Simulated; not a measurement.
VOF3: V-51 nuclear quadrupole resonance

Cell: a Materials Project structure (computed, not necessarily an observed phase).

```xyz
20
Lattice="5.4205 0.0000 0.0000 0.3331 5.5823 0.0000 0.0138 0.1099 9.5615" Properties=species:S:1:pos:R:3 pbc="T T T"
V     0.3122    0.2505    0.0929
V     3.1480    2.7606    9.4811
V     2.7973    5.4287    4.8321
V     5.3911    2.5852    4.7252
O     1.2903    1.5419    0.3554
O     4.4330    1.3204    4.4648
O     1.5066    4.5060    5.0823
O     4.0216    1.3670    9.2725
F     1.7979    4.4441    0.3207
F     2.3655    0.2796    3.1152
F     3.1737    2.8309    1.6778
F     0.6853    2.9134    3.1365
F     5.2604    5.4658    1.6312
F     1.5992    1.6003    5.1938
F     4.0825    4.0314    4.3675
F     0.3287    0.1346    7.8991
F     5.1843    2.9536    6.4452
F     2.3282    2.9509    7.9235
F     3.5544    5.5817    6.4274
F     4.4143    3.9757    9.1704
```

Sites (sets of like atoms) are named by element and the number of their first atom in this list.

The numbers come from a DFT calculation (r2SCAN, plane waves and PAW, scalar-relativistic, 500 eV cutoff, Γ-centred 4×4×2 k-points, Fermi–Dirac smearing 0.02 eV).

V-51: I = 7/2, Q = -52.00 mb (year-2017 value). Static lattice, zero field.

(1) Predict the zero-field V-51 lines of each site.

## Answers

(1) For I = 7/2 and η = 0 the lines are |C_Q|/14 times 1, 2 and 3; η shifts the lowest up most. At large η the states mix, and weaker lines appear at sums of the main ones; lines under 5 % of the strongest are left out.

```csv
site,atoms,V_zz (10²¹ V/m²),C_Q (MHz),η,line frequencies (MHz)
V1,1,-6.45,8.12,0.65,"1.05, 1.14, 1.66, 2.19"
V2,2,-7.71,9.69,0.87,"1.27, 1.67, 1.91"
V3,3,10.20,-12.8,0.61,"1.67, 1.72, 2.64, 3.39"
V4,4,10.17,-12.8,0.64,"1.66, 1.77, 2.62, 3.44"
```

At this cell the r2SCAN pressure is -8 GPa, so with r2SCAN the cell would shrink if it were relaxed. The entry's cell may itself be off. The largest force is 1.9 eV/Å, so the atoms aren't at the calculated equilibrium and relaxing them would move these values.

Hardware: 1 thread of Intel Xeon 6975P-C (Granite Rapids) (x86_64; 16 cores open to the job, memory cap 2.5 GiB, no GPU), a shared host with a load of 0.3 a core. Wall time 1.7 min, CPU time 87 s, peak memory 1.2 GiB.
